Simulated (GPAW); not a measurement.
Crystal: BaS.

```xyz
2
Lattice="0.0000 3.1938 3.1938 3.1938 0.0000 3.1938 3.1938 3.1938 0.0000" Properties=species:S:1:pos:R:3 pbc="T T T"
Ba    0.0000    0.0000    0.0000
S     3.1938    3.1938    3.1938
```

```yaml
Program: GPAW 26.7.0
Task: relaxation of cell and atoms
Functional: LDA
Potentials_or_basis: the program's PAW data sets (release 1.2.1) made for this functional
Cutoff: 600 eV
Basis: pw
k_mesh: 7 × 7 × 7
Occupations: fermi-dirac, width 0.05 eV
Spin: no spin polarisation
```

At the start: pressure -2.1 GPa; volume 32.58 Å³/atom.

**Question.** How do energy, volume and symmetry change on relaxing?

**Answer.** Over 4 steps the energy falls by 9.5 meV/atom and the volume is 31.13 Å³/atom (-4.4 %); space group Fm-3m (No. 225, to 0.05 Å).

Step by step:
```
step  energy change (eV)  largest force (eV/Å)  pressure (GPa)  volume (Å³)
   1              0.0000                0.0000           -2.07        65.15
   2             -0.0068                0.0000           -1.69        64.57
   3             -0.0188                0.0000            0.11        62.12
   4             -0.0189                0.0000           -0.01        62.26
```

Final structure:
```
Ba S
1.0
     0.00000    3.14582    3.14582
     3.14582    0.00000    3.14582
     3.14582    3.14582    0.00000
Ba S
1 1
Direct
  0.00000 0.00000 0.00000
  0.50000 0.50000 0.50000
```

Caveat: the real-space grid changes only in steps as the cell moves.

Cost: the LDA cell relaxation behind this (2 atoms in its input) took 53 s (wall time) on one thread of Arm Neoverse V1. The host was shared with other jobs, which can slow a run.
